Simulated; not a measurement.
# ZrO2: stress in a strained cell, part 2 of 2

Aim: deform ZrO2 (equal xx and yy strain of +2 %) and compute stress, forces and field gradients with LAPW, PAW and all-electron datasets made for the crystal.

DFT PBE; a database cell (COD). «Crystal datasets» are all-electron PAW datasets made for this crystal. The steps go on from the part before.

### 5 All-electron PAW on datasets made for the crystal

The input, input.yaml:

```yaml
crystal:
  lattice:
    - [3.668022, 0.0, 0.0]
    - [0.0, 3.668022, 0.0]
    - [0.0, 0.0, 5.177]
  atoms:
    - { symbol: Zr, position: [0.0, 0.0, 0.0] }
    - { symbol: Zr, position: [0.5, 0.5, 0.5] }
    - { symbol: O, position: [0.0, 0.5, 0.203] }
    - { symbol: O, position: [0.0, 0.5, 0.703] }
    - { symbol: O, position: [0.5, 0.0, 0.297] }
    - { symbol: O, position: [0.5, 0.0, 0.797] }
kpoints:
  mp_grid: { grid: [6, 6, 4] }
scf:
  occupations: { method: fermi_dirac, width: 0.01 }
hamiltonian:
  xc: pbe
  pseudopotentials: { kind: all_electron, datasets: crystal }
output:
  forces: true
  stress: true
  eigenvalues: true
  efg: { contact_densities: true }
```

Run with:

```
> dft run input.yaml --threads 2 --pin off --max-ram 6144MiB --backend cpu --events-out ev --progress --plain --runs-dir out
```

Log:

```text
hamiltonian.pseudopotentials.datasets: crystal makes datasets for this crystal and solves the spheres of its atoms anew in each pass: cutoff 380.0 eV, the density's 1520.0 eV; for an error of 0.50 meV an atom under PBE, 3.0 meV for the cell; an energy difference from a run of another recipe may be off by several times the error for the cell, under r2SCAN by more, where some 0.1 meV an atom stays at smaller errors; O in spheres of 0.995 Å, 6 of its electrons in bands; Zr in spheres of 1.111 Å, 12 of its electrons in bands
Zr: output.efg is read without spin–orbit coupling, which moves field gradients at and beside such atoms by some per cent and up to a factor of two; PAW files take it under magnetization.noncollinear and magnetization.spin_orbit
Engine: dft
Pseudopotentials: kind: all_electron
Pseudopotential: Zr, paw, valence charge 12, recommended cutoff 380 eV (normal), Koelling and Harmon's equation, gaussian nucleus
Pseudopotential: O, paw, valence charge 6, recommended cutoff 380 eV (normal), Koelling and Harmon's equation, gaussian nucleus
Functional definition: PBE
  parameter kappa = 0.804
  parameter beta = 0.06672455060314922
  exchange = pbe_x(kappa = kappa, mu = beta*pi^2/3)
  correlation = pbe_c(beta = beta)
Crystal: 6 atoms, lattice volume = 69.653 Å³
Basis set: ecut = 380 eV, 1149 PW (Γ), exchange–correlation on 48×48×72 points (8 copies of the dense FFT grid, shifted against one another)
Bands: 30, of which v1, the nominal top of the filled ones, is band 24 counted from 1 (23 counted from 0)
Symmetry: 16 space group operations
Space group: P42/nmc (ITA 137), of the structure as read, at distance tolerance 4.1e-5 Å
k-points: 30 of 144
Non-local potential: Zr, projectors of the file, l = 0: 2, l = 1: 2, l = 2: 1
Non-local potential: O, projectors of the file, l = 0: 1, l = 1: 2
PAW form: soft (Blöchl's): semilocal exchange-correlation on the pseudo side does not see the compensation charge
PAW one-centre angular grid: Zr, 590 points (default); XC on its mesh's 1821 points in the sphere
PAW one-centre angular grid: O, 110 points (default); XC on its mesh's 1943 points in the sphere
Initial density: superposition of atomic densities (neutral atoms: chi_scale 0, normalization atom)
Initial wavefunctions: pseudopotential atomic-orbital guess
Functional: x = pbe(κ = 0.804, μ = 0.2195149727645171), c = pbe(β = 0.06672455060314922)
iter 1 solved again at ethr=6.66e-2 eV; its pass at ethr=1.00e-1 eV (dr2=3.20e1 eV) is discarded
SCF iter   1: F=—  HF=-204066.305843 eV  |F-HF|=—  |Δ(HF+E_count)|=         —  Δρ=2.10e-1  dr2=3.18e1  ethr=6.66e-2  ⟨swp⟩=2.0  Hψ=4282  notcnv=0
preconditioner: auto → Resta (q_TF=auto, 2.564 Å⁻¹)  ε∞=3.6  [insulator: Δε(μ)=7.254 eV  Ē_g=18.311 eV  σ=0.010 eV  W_gap=1.00  n_scr=20 (ndim 8)  ℏωp=29.5 eV  f_vac=0.000  D(μ)=0.00/eV (n_scr^D=0)  ε∞_Penn≈3.6]
iter 2 solved again at ethr=2.16e-3 eV; its pass at ethr=6.62e-2 eV (dr2=1.03e0 eV) is discarded
SCF iter   2: F=—  HF=-204058.426474 eV  |F-HF|=—  |Δ(HF+E_count)|=    7.88e0  Δρ=6.20e-2  dr2=1.03e0  ethr=2.16e-3  ⟨swp⟩=3.1  Hψ=4419  notcnv=0  defer=9
SCF iter   3: F=—  HF=-204058.138644 eV  |F-HF|=—  |Δ(HF+E_count)|=   2.88e-1  Δρ=2.88e-2  dr2=3.67e-1  ethr=2.15e-3  ⟨swp⟩=3.2  Hψ=1967  notcnv=0  defer=6
SCF iter   4: F=—  HF=-204058.110681 eV  |F-HF|=—  |Δ(HF+E_count)|=   2.80e-2  Δρ=4.55e-3  dr2=1.22e-2  ethr=7.65e-4  ⟨swp⟩=3.6  Hψ=2003  notcnv=0  defer=17
SCF iter   5: F=—  HF=-204058.120735 eV  |F-HF|=—  |Δ(HF+E_count)|=   1.01e-2  Δρ=1.64e-3  dr2=1.83e-3  ethr=2.54e-5  ⟨swp⟩=4.8  Hψ=2685  notcnv=0  defer=27
SCF iter   6: F=—  HF=-204058.121237 eV  |F-HF|=—  |Δ(HF+E_count)|=   5.02e-4  Δρ=5.30e-4  dr2=2.35e-4  ethr=3.81e-6  ⟨swp⟩=3.9  Hψ=2495  notcnv=0  defer=10
SCF iter   7: F=—  HF=-204058.121398 eV  |F-HF|=—  |Δ(HF+E_count)|=   1.61e-4  Δρ=1.13e-4  dr2=1.40e-5  ethr=4.90e-7  ⟨swp⟩=3.2  Hψ=2080  notcnv=0  defer=8
SCF iter   8: F=—  HF=-204058.121413 eV  |F-HF|=—  |Δ(HF+E_count)|=   1.50e-5  Δρ=6.19e-5  dr2=3.07e-6  ethr=2.92e-8  ⟨swp⟩=3.0  Hψ=1968  notcnv=0  defer=1
SCF iter   9: F=-204058.121414 eV  HF=-204058.121414 eV  |F-HF|=1.83e-9  |Δ(HF+E_count)|=   5.37e-7  Δρ=8.65e-6  dr2=4.31e-8  ethr=6.39e-9  ⟨swp⟩=3.8  Hψ=2018  notcnv=0  defer=1
SCF 1 converged in 9 iterations: F = -204058.121410 eV  dr2 = 4.31e-8
  Residual-converged pass: ⟨swp⟩=4.9  Hψ=3090  notcnv=0  max |occ|·‖R‖ = 6.3e-6 eV (tolerance 6.7e-6 eV)  dr2=5.18e-8  dr2_onsite=2.05e-8  max |Δocc| = 0.0e0
SCF converged after 9 iterations
Free energy (F): -204058.121410 eV
Harris-Foulkes:  -204058.121410 eV  (|F-HF|=1.83e-9)
Internal energy: -204058.121410 eV  (E = F + TS)
E sigma→0 (E₀):  -204058.121410 eV
Past the cutoff: the bands carry plane waves up to 1.75 times it, of which those up to 1.5 times it add -0.000131 eV an atom, each by itself; the spheres take 0.000135 eV an atom off the energy for waves past 1.75 times it
By the cutoff:   a pressure is off by up to 0.006 GPa (1.2 times the spheres' own share and the shells' term, over an atom's volume, and 0.004 GPa: a bound that held against runs at twice the plane waves)
Past the cutoffs: a stress includes 0.0014 GPa for waves and charges beyond them, in addition to the slope of what the spheres take
In the spheres:  the bands' charges fall short by 1.4e-6 e at most (sound up to 1e-3)
Fermi energy:    13.894032 eV
--- Per-component energies (eV) ---
  The terms above E_closure are by the made datasets' own strengths, without shells solved beside the bands.
--- Forces (eV/Å), atoms counted from 1 ---
  atom   1  Zr    -0.00000000     0.00000000    -0.00000000
  atom   2  Zr    -0.00000000     0.00000000     0.00000000
  atom   3  O      0.00000000     0.00000000    -0.15585007
  atom   4  O      0.00000000     0.00000000    -0.15585007
  atom   5  O      0.00000000     0.00000000     0.15585007
  atom   6  O      0.00000000     0.00000000     0.15585007
  max |Σ_I F_I| component: 2.78e-17 eV/Å
--- Stress (GPa, compression-positive) ---
       -7.027834       0.000000       0.000000
        0.000000      -7.027834       0.000000
        0.000000       0.000000       1.406012
  P = ⅓ Tr σ = -4.2166 GPa (-42.166 kbar)
--- PAW observables at the nuclei: V_zz in 10²¹ V/m², potentials from the cell's mean, atoms counted from 1 ---
  atom   1  Zr V_zz =    +5.386539   η = 0.0000   by run symmetry: allowed
            electrostatic potential = -5925.418921 V   contact ρ = 490593.472180 e/Å³
  atom   2  Zr V_zz =    +5.386539   η = 0.0000   by run symmetry: allowed
            electrostatic potential = -5925.418921 V   contact ρ = 490593.472180 e/Å³
  atom   3  O  V_zz =    +1.003168   η = 0.7999   by run symmetry: allowed
            electrostatic potential = -628.043480 V   contact ρ = 2157.420623 e/Å³
  atom   4  O  V_zz =    +1.003168   η = 0.7999   by run symmetry: allowed
            electrostatic potential = -628.043480 V   contact ρ = 2157.420624 e/Å³
  atom   5  O  V_zz =    +1.003168   η = 0.7999   by run symmetry: allowed
            electrostatic potential = -628.043480 V   contact ρ = 2157.420623 e/Å³
  atom   6  O  V_zz =    +1.003168   η = 0.7999   by run symmetry: allowed
            electrostatic potential = -628.043480 V   contact ρ = 2157.420624 e/Å³
--- Band table (eV; the first three rows and the last of 30) ---
  k-point 0: bands = ["-35.7042", "-35.6579", "-14.1477", "-13.6920", "-13.6920", "-13.5925", "-13.5544", "-13.5544", "-5.4995", "-4.3647", "-3.7306", "-3.3859", "7.1004", "7.4602", "7.6067", "7.6067", "9.5058", "9.5058", "10.6594", "10.6594", "11.5844", "11.7724", "11.7724", "11.9692", "15.7253", "16.3002", "16.8596"]
  k-point 1: bands = ["-35.6975", "-35.6647", "-14.0747", "-13.6834", "-13.6721", "-13.6721", "-13.5747", "-13.5747", "-5.2576", "-4.2366", "-4.0188", "-3.5433", "7.6166", "7.7641", "7.7641", "8.0129", "8.9722", "8.9722", "10.6702", "11.0860", "11.0860", "11.1102", "11.8193", "11.8193", "15.8822", "16.5253", "16.7602"]
  k-point 2: bands = ["-35.6811", "-35.6811", "-13.8879", "-13.8879", "-13.6267", "-13.6267", "-13.6204", "-13.6204", "-4.6587", "-4.6587", "-3.9062", "-3.9062", "8.1446", "8.1446", "8.3482", "8.3482", "8.9798", "8.9798", "9.4319", "9.4319", "11.3814", "11.3814", "11.8662", "11.8662", "16.2926", "16.2926", "16.8991"]
  k-point 29: bands = ["-35.6557", "-35.6557", "-13.9732", "-13.9732", "-13.9732", "-13.9732", "-13.7193", "-13.7193", "-3.8656", "-3.8656", "-3.8656", "-3.8656", "7.8567", "7.8567", "8.1636", "8.1636", "10.2159", "10.2159", "10.2159", "10.2159", "10.5054", "10.5054", "11.8350", "11.8350", "16.8010", "16.8010", "17.3494"]
```

Run time: 7.5 s. Hardware: 2 threads of Arm Neoverse V1, shared host; peak memory 0.59 GiB.

Read from it: pressure -4.22 GPa; gap on the k mesh 3.68 eV; largest force 0.156 eV/Å; Vzz Zr1 5.39 (η = 0.00), O3 1.00 (η = 0.80) (10²¹ V/m²).

### 6 Stress and forces compared

Stress (GPa, compression positive):

```
          method     xx     yy    zz    yz    xz    xy
            LAPW  -7.03  -7.03  1.40  0.00  0.00  0.00
             PAW  -7.01  -7.01  1.41  0.00  0.00  0.00
crystal datasets  -7.03  -7.03  1.41  0.00  0.00  0.00
```

Forces (eV/Å):

```
atom  LAPW x  LAPW y  LAPW z  PAW x  PAW y   PAW z  crystal datasets x  crystal datasets y  crystal datasets z
 Zr1   0.000   0.000   0.000  0.000  0.000   0.000               0.000               0.000               0.000
 Zr2   0.000   0.000   0.000  0.000  0.000   0.000               0.000               0.000               0.000
  O3   0.000   0.000  -0.156  0.000  0.000  -0.154               0.000               0.000              -0.156
  O4   0.000   0.000  -0.156  0.000  0.000  -0.154               0.000               0.000              -0.156
  O5   0.000   0.000   0.156  0.000  0.000   0.154               0.000               0.000               0.156
  O6   0.000   0.000   0.156  0.000  0.000   0.154               0.000               0.000               0.156
```

```
          method  pressure (GPa)  gap on the k mesh (eV)  largest force (eV/Å)  Vzz Zr1 (10²¹ V/m²)  Vzz O3 (10²¹ V/m²)  SCF cycles, all passes
            LAPW           -4.22                    3.68                 0.156                    –                   –                      10
             PAW           -4.20                    3.68                 0.154                 5.37                0.99                       6
crystal datasets           -4.22                    3.68                 0.156                 5.39                1.00                       9
```

### 7 What came out

This closing draws on all 2 parts.

| quantity | value |
| --- | --- |
| pressure | LAPW -4.22, PAW -4.20, crystal datasets -4.22 GPa |
| largest shear or deviatoric stress (LAPW) | 5.62 GPa |

What this shows: The largest part of the stress beyond the pressure is 5.62 GPa in size, in the zz component; the atoms are carried along and not relaxed. No run of the undeformed cell stands beside it, so the pressure holds what the given cell had before the change. PAW: stress within 0.02 GPa of LAPW, forces within 2 meV/Å. Crystal datasets: stress within 0.01 GPa of LAPW, forces within 1 meV/Å.
